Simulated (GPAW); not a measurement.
# NaCl (Pm-3m) in GPAW: notebook, part 2 of 3

GPAW 26.7.0. The steps go on from the part before.

## (3) Relaxation of cell and atoms, BLYP+D3(BJ), target pressure 5 GPa, at which the enthalpy is minimised

run.py reads:

```python
from ase.calculators.mixing import SumCalculator
from ase.filters import FrechetCellFilter
from ase.io import read, write
from ase.optimize import FIRE
from ase.units import GPa
from dftd3.ase import DFTD3
from gpaw import GPAW, PW, setup_paths

setup_paths.insert(0, '.')

atoms = read('NaCl.xyz')

calc = GPAW(mode=PW(800),
            xc='BLYP',
            kpts={'size': (8, 8, 8), 'gamma': True},
            occupations={'name': 'fermi-dirac', 'width': 0.05},
            nbands=15,
            convergence={'density': 1e-05, 'forces': 0.0001},
            eigensolver='davidson',
            maxiter=150,
            txt='gpaw.txt')
atoms.calc = SumCalculator([calc, DFTD3(method='blyp', damping='d3bj')])
opt = FIRE(FrechetCellFilter(atoms, scalar_pressure=5 * GPa), trajectory='relax.traj', logfile='-')
done = opt.run(fmax=0.05, steps=60)
calc.write('gs.gpw')
write('result.traj', atoms)
print('Converged:', done)
print('Cell:', atoms.cell.cellpar().round(4))
print('Volume:', round(atoms.get_volume(), 4))
print(atoms.get_scaled_positions().round(5))
```

NaCl.xyz reads:

```xyz
2
Lattice="3.5021900000 0.0000000000 0.0000000000 0.0000000000 3.5021900000 0.0000000000 0.0000000000 0.0000000000 3.5021900000" Properties=species:S:1:pos:R:3 pbc="T T T"
Cl     1.7510950000      1.7510950000      1.7510950000
Na     0.0000000000      0.0000000000      0.0000000000
```

Potentials or basis: PAW data sets generated in the run's folder for this functional, pw.

On the command line:

```sh
$ gpaw-setup -f BLYP Cl Na
$ OMP_NUM_THREADS=1 python run.py
```

gpaw.txt:

```text
__  _  _
 | _ |_)|_||  |
 |__||  | ||/\| - 26.7.0

Input parameters:
  mode=PW(ecut=800.0),
  convergence={'density': 1e-05, 'forces': 0.0001},
  eigensolver=Davidson(niter=2),
  kpts=MonkhorstPack(size=(8, 8, 8), gamma=True),
  maxiter=150,
  nbands=15,
  occupations=Occupations(name='fermi-dirac', width=0.05),
  xc=XC(name='BLYP')

Diagonalizing LCAO Hamiltonian
Converting LCAO to pw mode
   .--------.
  /|        |
 * |        |
 | |   Cl   |
 | .--------.
 |/        /
 Na-------*

Atoms  # Å, Bohr magnetons
|   | symbol |        x |        y |        z |    initial magnetic moments |
|---|--------|----------|----------|----------|-----------------------------|
| 0 |     Cl | 1.751095 | 1.751095 | 1.751095 | ( 0.0000,  0.0000,  0.0000) |
| 1 |     Na | 0.000000 | 0.000000 | 0.000000 | ( 0.0000,  0.0000,  0.0000) |
[... 193 lines left out ...]
SCF iterations
|iter     | |      energy | eigst |  dens |force |
|---------|-|-------------|-------|-------|------|
|iter:   1| |   -6.177146 | -0.79 |       |      |
|iter:   2| |   -6.140804 | -2.39 | -1.25 |      |
|iter:   3| |   -5.985327 | -2.19 | -1.28 |      |
|iter:   4| |   -5.985150 | -3.61 | -1.78 |      |
|iter:   5| |   -5.985369c| -4.15 | -2.24 |      |
|iter:   6| |   -5.985378c| -5.54 | -3.37 |      |
|iter:   7| |   -5.985381c| -6.29 | -3.71 |      |
|iter:   8| |   -5.985381c| -7.33 | -4.80 |      |
|iter:   9| |   -5.985381c| -8.19c| -5.34c|      |
|iter:  10| |   -5.985381c| -9.12c| -5.97c|-22.49c|
[... 45 lines left out ...]
Stress tensor  # eV/Ang^3
|         x |         y |         z |
|-----------|-----------|-----------|
| -0.007596 | -0.000000 |  0.000000 |
[... 2201 lines left out ...]
Interpolating wave functions to new cell

            Cl
[... 201 lines left out ...]
SCF iterations
|iter     | |      energy | eigst |  dens |force |
|---------|-|-------------|-------|-------|------|
|iter:   1| |   -5.631954 |       |       |      |
|iter:   2| |   -5.631877 | -6.01 | -2.70 |      |
|iter:   3| |   -5.631533c| -4.64 | -2.74 |      |
|iter:   4| |   -5.631525c| -6.54 | -3.61 |      |
|iter:   5| |   -5.631523c| -6.58 | -4.12 |      |
|iter:   6| |   -5.631523c| -7.81c| -4.93 |      |
|iter:   7| |   -5.631523c| -8.90c| -5.49c|      |
|iter:   8| |   -5.631523c|-10.20c| -6.06c|-24.51c|

Converged in 8 steps
Energy contributions relative to reference atoms: (reference = -16982.250527)

Energy contributions:
  Kinetic:          17.273637
  Coulomb:         -14.792639
  Zero:              0.025063
  External:          0.000000
  Xc:               -8.137584
  Entropy:          -0.000000
  Spinorbit:         0.000000
  ----------------------------
  Free energy:      -5.631523
  Extrapolated:     -5.631523
[... 1122 lines left out ...]
Stress tensor  # eV/Ang^3
|         x |         y |         z |
|-----------|-----------|-----------|
| -0.073944 | -0.000000 |  0.000000 |
| -0.000000 | -0.073944 |  0.000000 |
|  0.000000 |  0.000000 | -0.073944 |

Forces  # eV/Ang
|        x |        y |       z |
|----------|----------|---------|
| -0.00000 |  0.00000 | 0.00000 |  # Cl   0
|  0.00000 | -0.00000 | 0.00000 |  # Na   1

Interpolating wave functions to new cell

            Cl
[... 257 lines left out ...]
Stress tensor  # eV/Ang^3
|         x |         y |         z |
|-----------|-----------|-----------|
| -0.070843 |  0.000000 |  0.000000 |
|  0.000000 | -0.070843 |  0.000000 |
|  0.000000 |  0.000000 | -0.070843 |

Forces  # eV/Ang
|        x |       y |        z |
|----------|---------|----------|
| -0.00000 | 0.00000 | -0.00000 |  # Cl   0
| -0.00000 | 0.00000 |  0.00000 |  # Na   1

Interpolating wave functions to new cell

            Cl
[... 257 lines left out ...]
Stress tensor  # eV/Ang^3
|         x |         y |         z |
|-----------|-----------|-----------|
| -0.067367 | -0.000000 |  0.000000 |
| -0.000000 | -0.067367 |  0.000000 |
|  0.000000 |  0.000000 | -0.067367 |

Forces  # eV/Ang
|       x |       y |        z |
|---------|---------|----------|
| 0.00000 | 0.00000 |  0.00000 |  # Cl   0
| 0.00000 | 0.00000 | -0.00000 |  # Na   1

# Writing to gs.gpw (mode='')
```

stdout:

```text
Step          Energy          fmax
FIRE:    0       -5.657463        0.994955
FIRE:    1       -5.686186        0.936173
FIRE:    2       -5.736803        0.816624
FIRE:    3       -5.796417        0.633676
FIRE:    4       -5.847976        0.385879
FIRE:    5       -5.874063        0.077026
[... 8 lines left out ...]
FIRE:   14       -5.874116        0.068432
FIRE:   15       -5.874885        0.019144
Converged: True
Cell: [ 3.2669  3.2669  3.2669 90.     90.     90.    ]
Volume: 34.8658
[[0.5 0.5 0.5]
 [0.  0.  0. ]]
```

Run time: 3.6 min. Hardware: 1 thread of Arm Neoverse V1, shared host; peak memory 0.24 GiB.

Results:

```yaml
Free_energy: -6.9630 eV
Relaxed_volume: 17.43 Å³/atom
Relaxed_cell: a = 3.267 Å, b = 3.267 Å, c = 3.267 Å, α = 90.00°, β = 90.00°, γ = 90.00°
Space_group_after_relaxing_to_0.05_Å: Pm-3m (No. 221)
Energy_change_on_relaxing_the_enthalpy_is_what_falls: +17.5 meV/atom
Ionic_steps: 16
Pressure_after_relaxing: 5.2 GPa
Band_gap_on_the_k_mesh: 4.89 eV, indirect (least direct gap 5.48 eV)
Dispersion_energy_per_atom: -0.620 eV
```

Step by step:
```tsv
step	energy change (eV)	largest force (eV/Å)	pressure (GPa)	volume (Å³)
1	0.0000	0.0000	-2.42	42.96
2	-0.0089	0.0000	-2.09	42.32
3	-0.0218	0.0000	-1.37	41.11
4	-0.0296	0.0000	-0.15	39.45
5	-0.0203	0.0000	1.70	37.50
6	0.0180	0.0000	4.30	35.44
7	0.0916	0.0000	7.66	33.45
8	0.0899	0.0000	7.59	33.49
9	0.0866	0.0000	7.46	33.56
10	0.0819	0.0000	7.27	33.66
11	0.0760	0.0000	7.02	33.79
12	0.0691	0.0000	6.73	33.95
13	0.0615	0.0000	6.40	34.14
14	0.0536	0.0000	6.04	34.34
15	0.0446	0.0000	5.63	34.58
16	0.0350	0.0000	5.18	34.87
```

Final structure:
```xyz
2
Lattice="3.2669 0.0000 0.0000 0.0000 3.2669 0.0000 0.0000 0.0000 3.2669" Properties=species:S:1:pos:R:3 pbc="T T T"
Cl    1.6334    1.6334    1.6334
Na    0.0000    0.0000    0.0000
```

Levels at points of the mesh, in eV from the valence-band top:
```
           k point  band 3  band 4  band 5  band 6  band 7  band 8  band 9  band 10  band 11
(0.00, 0.00, 0.00)  -22.29  -14.22   -0.68   -0.68   -0.68    4.89    8.33     8.33    16.13
(0.50, 0.00, 0.00)  -22.28  -13.61   -3.94   -0.37   -0.37    7.74   10.16    10.30    12.14
(0.50, 0.50, 0.00)  -22.28  -13.20   -3.05   -3.05    0.00    5.48   10.27    12.67    12.67
(0.50, 0.50, 0.50)  -22.34  -12.74   -2.56   -2.56   -2.56    7.13    7.13     7.13    13.24
```

Caveat: the real-space grid changes only in steps as the cell moves; the volume moved by over 15 % at a fixed basis, so the end points are rough. A k mesh can miss the band edges.

## (4) Relaxation of cell and atoms, BLYP+D4

Changes to run.py since step 3:

```diff
@@ -3,5 +3,4 @@
 from ase.io import read, write
-from ase.optimize import FIRE
-from ase.units import GPa
-from dftd3.ase import DFTD3
+from ase.optimize import LBFGS
+from dftd4.ase import DFTD4
 from gpaw import GPAW, PW, setup_paths
@@ -10,3 +9,3 @@
 
-atoms = read('NaCl.xyz')
+atoms = read('POSCAR')
 
@@ -21,5 +20,5 @@
             txt='gpaw.txt')
-atoms.calc = SumCalculator([calc, DFTD3(method='blyp', damping='d3bj')])
-opt = FIRE(FrechetCellFilter(atoms, scalar_pressure=5 * GPa), trajectory='relax.traj', logfile='-')
-done = opt.run(fmax=0.05, steps=60)
+atoms.calc = SumCalculator([calc, DFTD4(method='blyp')])
+opt = LBFGS(FrechetCellFilter(atoms), trajectory='relax.traj', logfile='-')
+done = opt.run(fmax=0.01, steps=60)
 calc.write('gs.gpw')
```

POSCAR reads:

```
NaCl
1.0
    3.5021900000      0.0000000000      0.0000000000
    0.0000000000      3.5021900000      0.0000000000
    0.0000000000      0.0000000000      3.5021900000
Cl Na
1 1
Direct
    0.5000000000      0.5000000000      0.5000000000
    0.0000000000      0.0000000000      0.0000000000
```

Potentials or basis: PAW data sets generated in the run's folder for this functional, pw.

On the command line:

```sh
$ gpaw-setup -f BLYP Cl Na
$ OMP_NUM_THREADS=1 python run.py
```

gpaw.txt:

```text
__  _  _
 | _ |_)|_||  |
 |__||  | ||/\| - 26.7.0

Input parameters:
  mode=PW(ecut=800.0),
  convergence={'density': 1e-05, 'forces': 0.0001},
  eigensolver=Davidson(niter=2),
  kpts=MonkhorstPack(size=(8, 8, 8), gamma=True),
  maxiter=150,
  nbands=15,
  occupations=Occupations(name='fermi-dirac', width=0.05),
  xc=XC(name='BLYP')

Diagonalizing LCAO Hamiltonian
Converting LCAO to pw mode
   .--------.
  /|        |
 * |        |
 | |   Cl   |
 | .--------.
 |/        /
 Na-------*

Atoms  # Å, Bohr magnetons
|   | symbol |        x |        y |        z |    initial magnetic moments |
|---|--------|----------|----------|----------|-----------------------------|
| 0 |     Cl | 1.751095 | 1.751095 | 1.751095 | ( 0.0000,  0.0000,  0.0000) |
| 1 |     Na | 0.000000 | 0.000000 | 0.000000 | ( 0.0000,  0.0000,  0.0000) |

Unit cell  # Å
| periodic |        x |        y |        z |  lengths |    angles |
|----------|----------|----------|----------|----------|-----------|
|      yes | 3.502190 | 0.000000 | 0.000000 | 3.502190 | 90.000000 |
|      yes | 0.000000 | 3.502190 | 0.000000 | 3.502190 | 90.000000 |
|      yes | 0.000000 | 0.000000 | 3.502190 | 3.502190 | 90.000000 |

Number of symmetries: 48
Symmetry operations  # r_c * U_cc + t_c -> r_c
|    | kind |            matrix            |
|----|------|------------------------------|
|  0 |  E   |  1, 0, 0,  0, 1, 0,  0, 0, 1 |
|  1 |  σ   |  1, 0, 0,  0, 1, 0,  0, 0,-1 |
|  2 |  σ   |  1, 0, 0,  0, 0, 1,  0, 1, 0 |
|  3 |  C4  |  1, 0, 0,  0, 0, 1,  0,-1, 0 |
|  4 |  C4  |  1, 0, 0,  0, 0,-1,  0, 1, 0 |
|  5 |  σ   |  1, 0, 0,  0, 0,-1,  0,-1, 0 |
|  6 |  σ   |  1, 0, 0,  0,-1, 0,  0, 0, 1 |
|  7 |  C2  |  1, 0, 0,  0,-1, 0,  0, 0,-1 |
|  8 |  σ   |  0, 1, 0,  1, 0, 0,  0, 0, 1 |
[... 172 lines left out ...]
SCF iterations
|iter     | |      energy | eigst |  dens |force |
|---------|-|-------------|-------|-------|------|
|iter:   1| |   -6.177146 | -0.79 |       |      |
|iter:   2| |   -6.140804 | -2.39 | -1.25 |      |
[... 88 lines left out ...]
|----|------|------------------------------|
|  0 |  E   |  1, 0, 0,  0, 1, 0,  0, 0, 1 |
|  1 |  σ   |  1, 0, 0,  0, 1, 0,  0, 0,-1 |
|  2 |  σ   |  1, 0, 0,  0, 0, 1,  0, 1, 0 |
|  3 |  C4  |  1, 0, 0,  0, 0, 1,  0,-1, 0 |
|  4 |  C4  |  1, 0, 0,  0, 0,-1,  0, 1, 0 |
|  5 |  σ   |  1, 0, 0,  0, 0,-1,  0,-1, 0 |
|  6 |  σ   |  1, 0, 0,  0,-1, 0,  0, 0, 1 |
|  7 |  C2  |  1, 0, 0,  0,-1, 0,  0, 0,-1 |
|  8 |  σ   |  0, 1, 0,  1, 0, 0,  0, 0, 1 |
[... 172 lines left out ...]
SCF iterations
|iter     | |      energy | eigst |  dens |force |
|---------|-|-------------|-------|-------|------|
|iter:   1| |   -5.985169 |       |       |      |
|iter:   2| |   -5.985164 | -7.12 | -3.28 |      |
|iter:   3| |   -5.985142c| -5.80 | -3.32 |      |
|iter:   4| |   -5.985141c| -7.68c| -4.16 |      |
|iter:   5| |   -5.985141c| -7.77c| -4.72 |      |
|iter:   6| |   -5.985141c| -8.88c| -5.47c|      |
|iter:   7| |   -5.985141c| -9.79c| -6.10c|-23.65c|

Converged in 7 steps
Energy contributions relative to reference atoms: (reference = -16982.250527)
[... 42 lines left out ...]
Stress tensor  # eV/Ang^3
|         x |         y |         z |
|-----------|-----------|-----------|
| -0.007726 | -0.000000 |  0.000000 |
| -0.000000 | -0.007726 |  0.000000 |
|  0.000000 |  0.000000 | -0.007726 |

Forces  # eV/Ang
|        x |        y |        z |
|----------|----------|----------|
| -0.00000 | -0.00000 | -0.00000 |  # Cl   0
| -0.00000 | -0.00000 | -0.00000 |  # Na   1

Interpolating wave functions to new cell

             Cl

       Na

Atoms  # Å, Bohr magnetons
|   | symbol |        x |        y |         z |    initial magnetic moments |
|---|--------|----------|----------|-----------|-----------------------------|
| 0 |     Cl | 1.745500 | 1.745500 |  1.745500 | ( 0.0000,  0.0000,  0.0000) |
| 1 |     Na | 0.000000 | 0.000000 | -0.000000 | ( 0.0000,  0.0000,  0.0000) |

Unit cell  # Å
| periodic |        x |        y |        z |  lengths |    angles |
|----------|----------|----------|----------|----------|-----------|
|      yes | 3.490999 | 0.000000 | 0.000000 | 3.490999 | 90.000000 |
|      yes | 0.000000 | 3.490999 | 0.000000 | 3.490999 | 90.000000 |
|      yes | 0.000000 | 0.000000 | 3.490999 | 3.490999 | 90.000000 |

Number of symmetries: 48
Symmetry operations  # r_c * U_cc + t_c -> r_c
|    | kind |            matrix            |
|----|------|------------------------------|
|  0 |  E   |  1, 0, 0,  0, 1, 0,  0, 0, 1 |
|  1 |  σ   |  1, 0, 0,  0, 1, 0,  0, 0,-1 |
|  2 |  σ   |  1, 0, 0,  0, 0, 1,  0, 1, 0 |
|  3 |  C4  |  1, 0, 0,  0, 0, 1,  0,-1, 0 |
|  4 |  C4  |  1, 0, 0,  0, 0,-1,  0, 1, 0 |
|  5 |  σ   |  1, 0, 0,  0, 0,-1,  0,-1, 0 |
|  6 |  σ   |  1, 0, 0,  0,-1, 0,  0, 0, 1 |
|  7 |  C2  |  1, 0, 0,  0,-1, 0,  0, 0,-1 |
|  8 |  σ   |  0, 1, 0,  1, 0, 0,  0, 0, 1 |
[... 172 lines left out ...]
SCF iterations
|iter     | |      energy | eigst |  dens |force |
|---------|-|-------------|-------|-------|------|
|iter:   1| |   -5.986117 |       |       |      |
|iter:   2| |   -5.985288 | -5.00 | -2.19 |      |
|iter:   3| |   -5.981921c| -3.63 | -2.23 |      |
|iter:   4| |   -5.981839c| -5.52 | -3.08 |      |
|iter:   5| |   -5.981826c| -5.59 | -3.62 |      |
|iter:   6| |   -5.981826c| -6.69 | -4.37 |      |
|iter:   7| |   -5.981826c| -7.61c| -5.01c|      |
|iter:   8| |   -5.981826c| -8.72c| -5.56c|-22.57c|
[... 45 lines left out ...]
Stress tensor  # eV/Ang^3
|         x |         y |         z |
|-----------|-----------|-----------|
| -0.009361 |  0.000000 |  0.000000 |
|  0.000000 | -0.009361 |  0.000000 |
|  0.000000 |  0.000000 | -0.009361 |

Forces  # eV/Ang
|       x |        y |       z |
|---------|----------|---------|
| 0.00000 | -0.00000 | 0.00000 |  # Cl   0
| 0.00000 |  0.00000 | 0.00000 |  # Na   1

# Writing to gs.gpw (mode='')
```

stdout:

```text
Step          Energy          fmax
LBFGS:    0       -6.361137        0.033581
LBFGS:    1       -6.361180        0.031065
LBFGS:    2       -6.361378        0.000311
Converged: True
Cell: [ 3.491  3.491  3.491 90.    90.    90.   ]
Volume: 42.5451
[[0.5 0.5 0.5]
 [0.  0.  0. ]]
```

Wall time 45 s (1 thread of Arm Neoverse V1, shared host); peak memory 0.23 GiB.

What came out:

```yaml
Free_energy: -6.3614 eV
Relaxed_volume: 21.27 Å³/atom
Relaxed_cell: a = 3.491 Å, b = 3.491 Å, c = 3.491 Å, α = 90.00°, β = 90.00°, γ = 90.00°
Space_group_after_relaxing_to_0.05_Å: Pm-3m (No. 221)
Energy_gained_by_relaxing: 0.1 meV/atom
Ionic_steps: 3
Pressure_after_relaxing: 0.0 GPa
Band_gap_on_the_k_mesh: 4.06 eV, indirect (least direct gap 4.56 eV)
Dispersion_energy_per_atom: -0.190 eV
```

The path:
| step | energy change (eV) | largest force (eV/Å) | pressure (GPa) | volume (Å³) |
| --- | --- | --- | --- | --- |
| 1 | 0.0000 | 0.0000 | -0.25 | 42.96 |
| 2 | 0.0000 | 0.0000 | -0.23 | 42.92 |
| 3 | -0.0002 | 0.0000 | 0.00 | 42.55 |

Final structure:
```cif
data_structure
_symmetry_space_group_name_H-M 'P 1'
_symmetry_Int_Tables_number 1
_cell_length_a 3.4910
_cell_length_b 3.4910
_cell_length_c 3.4910
_cell_angle_alpha 90.000
_cell_angle_beta 90.000
_cell_angle_gamma 90.000
_cell_volume 42.55
loop_
_atom_site_label
_atom_site_type_symbol
_atom_site_fract_x
_atom_site_fract_y
_atom_site_fract_z
_atom_site_occupancy
Cl1 Cl 0.50000 0.50000 0.50000 1
Na1 Na 0.00000 0.00000 0.00000 1
```

Caveat: the real-space grid changes only in steps as the cell moves. As with any semilocal functional, this BLYP gap is likely too small.

(Continued in part 3 of 3.)
